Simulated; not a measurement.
Levels of theory for SrZrO₃ (I4/mcm)

All numbers come from a PAW code. The values are computed, non-magnetic, and not measurements.

SrZrO₃ (I4/mcm) from a database of computed structures, relaxed with r2SCAN. The symmetry is I4/mcm (No. 140, tetragonal); a = 5.772 Å, c = 8.356 Å in the conventional setting, 13.92 Å³ an atom. Sr is surrounded by 8 O at 2.61–2.89 Å; Zr is surrounded by 6 O at 2.09 Å; O is surrounded by 2 Zr at 2.09 Å and 2 Sr at 2.61 Å; O is surrounded by 2 Zr at 2.09 Å and 4 Sr at 2.89 Å.

```cif
data_structure
_symmetry_space_group_name_H-M 'I4/mcm'
_symmetry_Int_Tables_number 140
_cell_length_a 5.7723
_cell_length_b 5.7723
_cell_length_c 8.3563
_cell_angle_alpha 90.000
_cell_angle_beta 90.000
_cell_angle_gamma 90.000
_cell_volume 278.43
loop_
_atom_site_label
_atom_site_type_symbol
_atom_site_symmetry_multiplicity
_atom_site_Wyckoff_symbol
_atom_site_fract_x
_atom_site_fract_y
_atom_site_fract_z
_atom_site_occupancy
Sr1 Sr 4 b 0.00000 0.50000 0.25000 1
Zr1 Zr 4 c 0.00000 0.00000 0.00000 1
O1 O 8 h 0.69223 0.19223 0.00000 1
O2 O 4 a 0.00000 0.00000 0.25000 1
```

On this one geometry the levels give:
```tsv
level	k mesh	gap (eV)	kind	edges	least direct gap (eV)
PBE+SOC	6×6×6	3.69	indirect	Γ–X (0.85) → Γ	3.75
r2SCAN	6×6×6	4.23	indirect	X → Γ	4.30
HSE06	4×4×4	5.22	indirect	X → Γ	5.30
```
Wave cutoffs: 420 eV, 500 eV (r2SCAN).
Points off the special ones are mesh points or PBE's searched band edges, reused at the other levels. PBE's own run along the path (3.72 eV) came before the search for the edges and missed one, so it isn't listed. Run but not listed, since they were read on a mesh alone, on too coarse a mesh, or into states of the vacuum: PBE0.

The HSE06 gap is indirect, 5.22 eV (X to Γ), below the direct gap of 5.30 eV at Γ.

All these functionals give a gap of the same kind, indirect.

r2SCAN (ground state on 6×6×6): The electronic dielectric tensor ε∞ is 4.21 along x and y, 4.32 along z. Born charges, averaged over directions: Sr +2.49, Zr +5.86, O -2.79 e.

On the PBEsol cell (a = 5.736 Å, c = 8.324 Å), with PBEsol: One optical level at Γ is imaginary (87i cm⁻¹, printed negative): the cell isn't a minimum and would distort. ε∞: 4.63 along x and y, 4.77 along z. Born charges, averaged over directions: Sr +2.51, Zr +5.93, O -2.82 to -2.80 e.

Only the levels marked +SOC include spin-orbit coupling.

The meshes of the hybrids are coarse, so their gaps aren't converged to the digits shown.

Run times: 9 timed runs behind this needed 5.1 s to 2.6 min of wall time each (median 16 s), on 4 threads of Intel Xeon 6975P-C (Granite Rapids). Among them: r2SCAN single point (10 atoms), 5.1 s; PBE band structure (10 atoms), 5.5 s; PBE relaxation (10 atoms), 11 s; r2SCAN relaxation (10 atoms), 17 s; HSE06 single point (10 atoms), 74 s; PBEsol phonon run, 2.6 min. Launch command: `dft run input.yaml --threads 4 --pin off --max-ram 6451MiB --backend cpu --events-out ev --progress --plain --runs-dir out`. Each time covers all that its run computed. The hosts were shared, and the program was a development build.
